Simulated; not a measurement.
Runs of the program on TiPd. Symmetry: Pm-3m, No. 221, cubic system. The conventional cell has a = 3.180 Å, b = 3.180 Å, c = 3.180 Å, α = 90.00°, β = 90.00°, γ = 90.00°. Pd (site symmetry m-3m) has 8 Ti at 2.75 Å as nearest neighbours. Ti (site symmetry m-3m) has 8 Pd at 2.75 Å as nearest neighbours.

```tsv
task	level	cell	k mesh	cutoff (eV)	smearing	basis error allowed	gap on the mesh (eV)	pressure (GPa)
single point	PBE	as given	8 × 8 × 8	253	gaussian 0.011 eV	0.001 eV/atom	none	(a)
single point	PBE	as given	8 × 8 × 8	253	gaussian 0.027 eV	0.001 eV/atom	none	-0.5
relaxation of cell and atoms	PBEsol+D3(BJ)	relaxed	8 × 8 × 8	-	fermi-dirac 0.05 eV	0.001 eV/atom	-	0.0
single point	PBE	as given	6 × 6 × 6	224	fermi-dirac 0.02 eV	0.003 eV/atom	none	-0.9
band structure	PBE	as given	8 × 8 × 8	253	fermi-dirac 0.05 eV	0.001 eV/atom	-	-0.5
```

Alike in all rows: potentials or basis all-electron LAPW, scalar-relativistic; no spin polarisation.

Problem. Estimate the missing entries.

Solution. (a) -0.4.

Caveats: the k mesh is thin for a metal, which can move the energy by tens of meV per atom (some runs).

A k mesh can miss the band edges, and the runs leave out spin-orbit coupling on Pd.

A gap of «none» marks a metal or a gap under the smearing width.

The runs don't all hold the same shells in valence.

Wall-clock times with 2 atoms in the input: PBE single point (3 runs), 6.2 to 23 s each; PBE band structure, 27 s; PBEsol+D3(BJ) cell relaxation, 56 s. They ran on one thread of Intel Xeon at 2.5 GHz (Skylake/Cascade Lake). The times give a sense of scale, and aren't a controlled comparison. The hosts were shared, and the program was a development build.
